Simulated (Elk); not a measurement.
**TbAg: Kohn–Sham core eigenvalues**

```
Tb Ag
1.0
     3.62000    0.00000    0.00000
     0.00000    3.62000    0.00000
     0.00000    0.00000    3.62000
Tb Ag
1 1
Direct
  0.50000 0.50000 0.50000
  0.00000 0.00000 0.00000
```

Atom numbers follow the list: Tb1, Ag2.

The cell comes from COD entry 1509553, which wasn't checked; take it as a given geometry.

Where the f shell is localised, expect the real compound to differ from this run without U.

Runs of this kind can end on a higher state of the open shell or of the magnetic order, so this needn't be the ground state of the method.

All numbers below come from DFT, PBE, all-electron APW+lo, Dirac cores, scalar-relativistic bands (Elk 11.2.3 with local patches).

Settings: a Γ-centred 8×8×8 k mesh, Fermi–Dirac smearing of 0.0272 eV, R·Kmax = 8 on the mean sphere radius, lmax = 10, spin-polarised from start moments Tb1 up, ending with a cell moment of 5.80 μB; no run of a second program bears this one out, and levels, gaps and moments can depend on Elk's basis and start.

Levels are Kohn–Sham eigenvalues in eV below the Fermi level. Cores are solved by the Dirac equation on point nuclei, without Breit or QED terms; the bands are scalar-relativistic. These are initial-state values: measured binding energies are usually larger (except deep s levels of the heaviest atoms), while splittings and shifts carry over better.

Ag2 (sphere radius 2.60 bohr, 46.03 e inside): 1s 25313.9, 2s 3724.5, 2p1/2 3460.9, 2p3/2 3285.6, 3s 681.03, 3p1/2 576.20, 3p3/2 545.25, 3d3/2 359.75, 3d5/2 353.51

List the core levels of Tb1.

1s 51805.5, 2s 8582.8, 2p1/2 8155.5, 2p3/2 7408.9, 3s 1903.73, 3p1/2 1718.07, 3p3/2 1563.95, 3d3/2 1244.44, 3d5/2 1210.82, 4s 376.72, 4p1/2 303.97, 4p3/2 269.57, 4d3/2 149.81, 4d5/2 143.58.

What are the spin–orbit splittings of the core shells of Ag2?

2p 175.3 eV, 3p 31.0 eV, 3d 6.2 eV.

The Elk run behind this (2 atoms in its input) took 4.5 min (wall time) on one thread (processor not recorded).
